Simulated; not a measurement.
ZnS: Te on an S site

Level of theory: PBE, no spin polarisation, scalar-relativistic; plane waves to 420 eV (PAW set soft_2), k-mesh 2×2×2 shifted by half a step.

The relaxed host crystal (Kohn–Sham gap 2.02 eV):

```xyz
2
Lattice="0.0000 2.7212 2.7212 2.7212 0.0000 2.7212 2.7212 2.7212 0.0000" Properties=species:S:1:pos:R:3 pbc="T T T"
Zn    0.0000    0.0000    0.0000
S     1.3606    1.3606    1.3606
```

Supercell of 32 atoms, rows of the matrix [[1,1,1],[1,-3,1],[1,1,-3]] times the cell vectors; Te on an S site at (0.250, 0.250, 0.250) in fractions of the cell above. Atoms are relaxed at the host's cell.

Distances from the Te atom (Å), by shell of the perfect crystal:

| shell | perfect crystal | relaxed, charge 0 |
| --- | --- | --- |
| 4 Zn | 2.36 | 2.57 |

```csv
charge,gap of the cell on the mesh (eV),carriers
0,3.31,none in the bands
```

On this mesh the host's own supercell has a gap of 3.59 eV.

Formation energy of the neutral defect: 1.22 eV, taking atoms from and to the elements' standard states (no corrections for gases), so it belongs to those chemical potentials alone.

Relaxed cell at charge 0:

```
ZnS Te_S charge 0
1.0
     5.4424    5.4424    5.4424
    -5.4424    5.4424   -5.4424
    -5.4424   -5.4424    5.4424
Zn Te S
16 1 15
Direct
  0.5227 0.2727 0.2727
  0.5015 0.0000 0.4976
  0.7476 0.0000 0.2515
  0.4961 0.7485 0.7485
  0.7524 0.7539 0.5024
  0.9985 0.7485 0.2461
  0.5015 0.4976 0.0000
  0.7524 0.5024 0.7539
  0.0039 0.5024 0.5024
  0.2500 0.4976 0.2515
  0.7476 0.2515 0.0000
  0.9985 0.2461 0.7485
  0.2500 0.2515 0.4976
  0.9773 0.0000 0.0000
  0.2500 0.0000 0.7273
  0.2500 0.7273 0.0000
  0.2500 0.0000 0.0000
  0.2500 0.7466 0.2535
  0.5035 0.7466 0.0000
  0.2500 0.5000 0.5000
  0.5034 0.5069 0.2534
  0.7500 0.5000 0.0000
  0.2500 0.2535 0.7466
  0.5034 0.2534 0.5069
  0.7569 0.2534 0.2534
  0.9966 0.2535 0.0000
  0.5035 0.0000 0.7466
  0.7500 0.0000 0.5000
  0.9966 0.0000 0.2535
  0.7431 0.7465 0.7465
  0.9965 0.7465 0.4931
  0.9965 0.4931 0.7465
```

Caveats: semilocal functionals make gaps too small, which shifts levels too; small supercell, so energies and levels can be off by tenths of an eV; the atoms kept the symmetry of the start, so a distorted state could lie lower.

Timing: 4 of the runs behind this (inputs of 2 to 32 atoms) needed 0.64 to 25 s of wall time each, on 8 threads of Arm Neoverse V2. Among them: PBE cell relaxation (2 atoms), 1.3 s; PBE single point (32 atoms), 3.9 s; PBE relaxation (32 atoms), 25 s. Launch command: `dft run input.yaml --threads 8 --pin off --max-ram 16384MiB --backend cpu --events-out ev --progress --plain --runs-dir out`. The times give a sense of scale, and aren't a controlled comparison. The machines were shared, and the program was a development build.
